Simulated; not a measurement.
**A table of calculated ³³S parameters**

Computed with an electronic-structure code: DFT, PBE, plane waves and PAW, scalar-relativistic, 420 eV cutoff. Q = -69.40 mb (Pyykkö 2018), I = 3/2. The cells come from the COD and the Materials Project (computed, not necessarily observed phases), with the atoms as given or relaxed (PBE, cell held). Calculated pressures reach 2 GPa in size and forces 0.3 eV/Å in them. Spin–orbit coupling is left out, which moves gradients at and beside heavy atoms (Bi, Cs, Hf, Pb, Tl) by some per cent and at some sites by far more. At most two sites a crystal are listed; metals, magnetic cells and gradients under 0.03 × 10²¹ V/m² (0.12 where the gap is under 1 eV) that symmetry doesn't force to zero are left out, and those under about 0.1 are uncertain even in sign.

| crystal | space group | first shell of S | C_Q (MHz) | η |
| --- | --- | --- | --- | --- |
| Cs2S5 | P2_12_12_1 | 1 S at 2.04 Å | -45.4 | 0.21 |
| HfTl2PbS4 | C2/c | 1 Hf at 2.53 Å; also 2 Pb at 2.94–2.96 Å, 3 Tl at 3.03–3.33 Å | 5.49 | 0.61 |
| LiPS3 | C2/m | 1 P at 2.01 Å; also 2 Li at 2.58 Å | -33.2 | 0.06 |
| LiPS3 | C2/m | 1 P at 1.99 Å; also 2 Li at 2.54 Å | -33.5 | 0.12 |
| Cs2S5 | P2_12_12_1 | 2 S at 2.08 Å, angle 110° | 41.7 | 0.58 |
| Bi2S3 | Pnma | 3 Bi at 2.73–2.75 Å | 4.49 | 0.34 |
| SrLi2SnS4 | I-42m | 1 Sn at 2.41 Å, 2 Li at 2.46 Å; also 2 Sr at 3.07–3.25 Å | ? | ? |
| Bi2S3 | Pnma | 5 Bi at 2.63–3.05 Å | -7.12 | 0.94 |
| Bi2Te2Pb2S3 | P-3m1 | 3 Pb at 2.99 Å, 3 Bi at 3.02 Å | -0.230 | 0.00 |
| Bi2Te2Pb2S3 | P-3m1 | 6 Pb at 3.00 Å | 0.476 | 0.00 |
| Bi2Te2Pb5S6 | P-3m1 | 6 Pb at 2.99 Å | 0.245 | 0.00 |
| Bi2Te2Pb5S6 | P-3m1 | 3 Pb at 2.98 Å, 3 Bi at 3.02 Å | -0.514 | 0.00 |
| Bi2Te2Pb6S7 | R-3m | 6 Pb at 2.99 Å | 0.265 | 0.00 |
| Bi2Te2Pb6S7 | R-3m | 3 Pb at 2.98 Å, 3 Bi at 3.02 Å | -0.527 | 0.00 |
| HfTl2PbS4 | C2/c | 2 Hf at 2.57–2.61 Å, 1 Pb at 2.93 Å, 3 Tl at 3.10–3.27 Å | -5.41 | 0.27 |

Q: Estimate the withheld values.

A: SrLi2SnS4 (1 Sn at 2.41 Å, 2 Li at 2.46 Å; also 2 Sr at 3.07–3.25 Å): C_Q = -22.7 MHz, η = 0.11.

By the number of first neighbours, |C_Q| spans 5.5 to 45 MHz with 1, 4.5 to 23 MHz with 3, 0.23 to 5.4 MHz with 6.

Where η is near 1 the sign of C_Q means little.

In Bi2Te2Pb2S3, Bi2Te2Pb5S6, Bi2Te2Pb6S7, HfTl2PbS4 small gradients can still move by 0.1 × 10²¹ V/m² or more with the k-mesh.

The crystals are a selection from a larger pool of database entries, not a random sample of it.

Run times: 8 timed runs behind this (inputs of 8 to 28 atoms) needed 51 s to 11 min of wall time each (median 3.6 min), on 1 to 2 threads of various Arm Neoverse and Intel Xeon processors. Launch command of the longest: `dft run input.yaml --threads 2 --pin off --max-ram 5120MiB --backend cpu --events-out ev --progress --plain --runs-dir out`. The hosts were shared with other jobs. The program was a development build.
